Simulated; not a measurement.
Relaxed structure of SiF4 on the (001) surface of MoSe2, one molecule per 37.3 Å² (the molecule's atoms stand last):

```
CELL_PARAMETERS angstrom
6.56537 0.00000 0.00000
-3.28269 5.68578 0.00000
0.00000 0.00000 23.88079
ATOMIC_POSITIONS crystal
Se 0.66667 0.33333 0.33500
Se 0.66667 0.83333 0.33500
Se 0.16667 0.33333 0.33500
Se 0.16667 0.83333 0.33500
Mo 0.50000 0.49999 0.40516
Mo 0.50052 0.00031 0.40513
Mo 0.99980 0.49950 0.40513
Mo 0.99971 0.00023 0.40513
Se 0.66679 0.33349 0.47539
Se 0.66657 0.83331 0.47539
Se 0.16669 0.33322 0.47539
Se 0.16667 0.83336 0.47476
Si 0.16867 0.83801 0.62673
F 0.17003 0.84064 0.69280
F 0.07222 0.57760 0.60589
F 0.42825 0.00080 0.60514
F 0.00441 0.93332 0.60538
```

Theory: DFT PBE+D3(BJ), scalar-relativistic, plane waves, PAW. Settings: cutoff 420 eV, Γ-centred mesh 3×3×1 on the computed 17-atom cell, Gaussian smearing of 0.05 eV; no spin polarisation. A dipole correction removes the field between periodic images along c.

The slab and the molecular layer are also computed alone at these places.

Q: How does the adsorption energy per molecule split into interaction and deformation?

A: E_ads = -0.276 eV: interaction of the rigid parts -0.265 eV, deformation of the slab +0.006 eV, deformation of the molecule with its lateral interactions -0.017 eV.

Q: How much charge moves across the plane at z = 12.90 Å, midway between slab and molecule?

A: No net charge (under 0.01 e); half the integral of |Δρ| is 0.04 e.

Q: How does the density difference (whole less rigid parts, positive where electrons gather), summed over the plane, run along c?

A:
```tsv
z (Å)	Δρ (e/Å)
6.12	0.000
6.27	0.000
6.42	0.000
6.72	0.000
6.87	0.000
7.01	0.000
7.16	0.000
7.46	0.000
7.61	0.000
7.76	0.000
7.91	0.000
8.21	0.000
8.36	0.000
8.51	0.000
8.66	0.000
8.96	0.000
9.10	0.000
9.25	0.000
9.40	0.000
9.70	0.000
9.85	0.000
10.00	0.000
10.15	0.000
10.45	-0.001
10.60	-0.001
10.75	0.000
10.90	0.001
11.19	0.002
11.34	0.001
11.49	0.000
11.64	-0.001
11.94	-0.001
12.09	-0.002
12.24	-0.002
12.39	-0.001
12.69	0.000
12.84	0.001
12.99	0.002
13.13	0.002
13.43	0.001
13.58	-0.001
13.73	-0.003
13.88	-0.004
14.18	0.001
14.33	0.003
14.48	-0.001
14.63	-0.004
14.93	-0.001
15.07	0.001
15.22	0.002
15.37	0.002
15.67	0.002
15.82	0.001
15.97	0.001
16.12	0.001
16.42	0.000
16.57	0.000
16.72	0.000
16.87	0.000
17.16	0.000
17.31	0.000
17.46	0.000
17.61	0.000
17.91	0.000
18.06	0.000
18.21	0.000
18.36	0.000
18.66	0.000
18.81	0.000
18.96	0.000
```

The reference crystal is a form of MoSe2, which isn't its usual structure.

Wall time of the runs, where recorded: PBE+D3(BJ) single point (3 runs, 5 to 17 atoms), 2.9 to 26 s each on 4 threads; PBE+D3(BJ) cell relaxation (3 atoms), 42 s on one thread; PBE+D3(BJ) relaxation (4 runs, 5 to 17 atoms), 35 s to 8.3 min each on 1 to 4 threads. They ran on Arm Neoverse V1 or Arm Neoverse V2 (where recorded). Launch command of the longest: `dft run input.yaml --threads 4 --pin off --max-ram 10240MiB --backend cpu --events-out ev --progress --plain --runs-dir out`. This isn't a like-for-like benchmark. Some hosts were shared with other jobs. The program was a development build.
